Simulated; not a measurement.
**TlI: a single-point run**

Wanted: a converged single-point run for TlI, and a check of what comes out. The structure is shown as the input types it.

Computed with an electronic-structure code (density functional or hybrid calculation with the settings of its input, plane waves (as first typed), unless a step's input says otherwise).

1 further run of the same task is left out (it didn't finish).

## 1. Starting point

The structure is cubic, space group Pm-3m (No. 221). Conventional cell: a = 4.186 Å, b = 4.186 Å, c = 4.186 Å, α = 90.00°, β = 90.00°, γ = 90.00°. Around Tl (site symmetry m-3m) lie 8 I at 3.63 Å. Around I (site symmetry m-3m) lie 8 Tl at 3.63 Å.

As a file:

```cif
data_structure
_symmetry_space_group_name_H-M 'Pm-3m'
_symmetry_Int_Tables_number 221
_cell_length_a 4.1864
_cell_length_b 4.1864
_cell_length_c 4.1864
_cell_angle_alpha 90.000
_cell_angle_beta 90.000
_cell_angle_gamma 90.000
_cell_volume 73.37
loop_
_atom_site_label
_atom_site_type_symbol
_atom_site_symmetry_multiplicity
_atom_site_Wyckoff_symbol
_atom_site_fract_x
_atom_site_fract_y
_atom_site_fract_z
_atom_site_occupancy
Tl1 Tl 1 a 0.00000 0.00000 0.00000 1
I1 I 1 b 0.50000 0.50000 0.50000 1
```

## 2. Running it

The input, input.yaml:

```yaml
crystal:
  lattice:
    - [4.1864248313, 0.0, 0.0]
    - [0.0, 4.1864248313, 0.0]
    - [0.0, 0.0, 4.1864248313]
  atoms:
    - { symbol: Tl, position: [0.0, 0.0, 0.0] }
    - { symbol: I, position: [0.5, 0.5, 0.5] }
kpoints:
  mp_grid: { grid: [4, 4, 4] }
hamiltonian:
  xc: pbesol
scf:
  occupations: { method: fixed }
  n_extra_bands: 4
  max_iter: 70
output:
  forces: true
  stress: true
  eigenvalues: true
basis:
  ecutwfc: 40
```

Command:

```
$ dft run input.yaml --threads 4 --pin off --max-ram 3686MiB --backend cpu --events-out ev --progress --plain --runs-dir out
```

Q: Will this input give a usable result? If not, why, and what should change?

The run converged and reported no error, with warnings (band overlap at count, cutoff below recommended, metallic iterate). It gives a pressure of -1140 GPa, which is large.

The suspect setting: basis.ecutwfc is 40. The cutoff lies far under what these potentials need. The potentials' recommended cutoff is 420 eV.

To check: delete basis.ecutwfc (the default then holds).

Cost: of two timed runs behind this (inputs of 2 atoms), the shorter took 2.5 s of wall time and the longer 5.1 s, on 4 threads (processor not recorded). Of these: PBEsol single point, 5.1 s. The program was a development build.
